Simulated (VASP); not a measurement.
PtSeS, 3 atoms in the cell. It takes space group P3m1 (No. 156, trigonal). Conventional cell: a = 3.701 Å, b = 3.701 Å, c = 6.254 Å, α = 90.00°, β = 90.00°, γ = 120.00°. Around Pt (site symmetry 3m) lie 3 S at 2.45 Å and 3 Se at 2.51 Å. Se (site symmetry 3m) has 3 Pt at 2.51 Å as nearest neighbours. S (site symmetry 3m) has 3 Pt at 2.45 Å as nearest neighbours. The cell comes from a database or a generator and needn't be the stable form of this composition. The cell isn't the ideal one: biaxial strain in the a-b plane, c and atoms relaxed: +1.0 %.

- Program: VASP 6.6.1
- Task: single point
- Functional: PBE
- Potentials or basis: VASP PAW PBE potentials, release 64 (Pt, Se, S)
- Cutoff: 520 eV
- k mesh: 9 × 9 × 4
- Occupations: gaussian, width 0.02 eV
- Spin: no spin polarisation
- Dipole correction: no
- Further INCAR settings: ALGO = Fast; EDIFF = 1e-06; NBANDS = 18

Potentials or basis: VASP PAW PBE potentials, release 64 (Pt, Se, S).

The run is started by

```console
$ cat potpaw_PBE.64/Pt/POTCAR potpaw_PBE.64/Se/POTCAR potpaw_PBE.64/S/POTCAR > POTCAR
$ mpirun -np 1 vasp_std > vasp.out
```

Hardware: 1 thread of Intel(R) Xeon(R) Platinum 8488C (Sapphire Rapids), on a shared host.

How long does it take, and how much memory?

It took 35 s on 1 thread of Intel(R) Xeon(R) Platinum 8488C (Sapphire Rapids) (shared host), peak memory 0.22 GiB. Counts: scf iterations 15, k points 43.
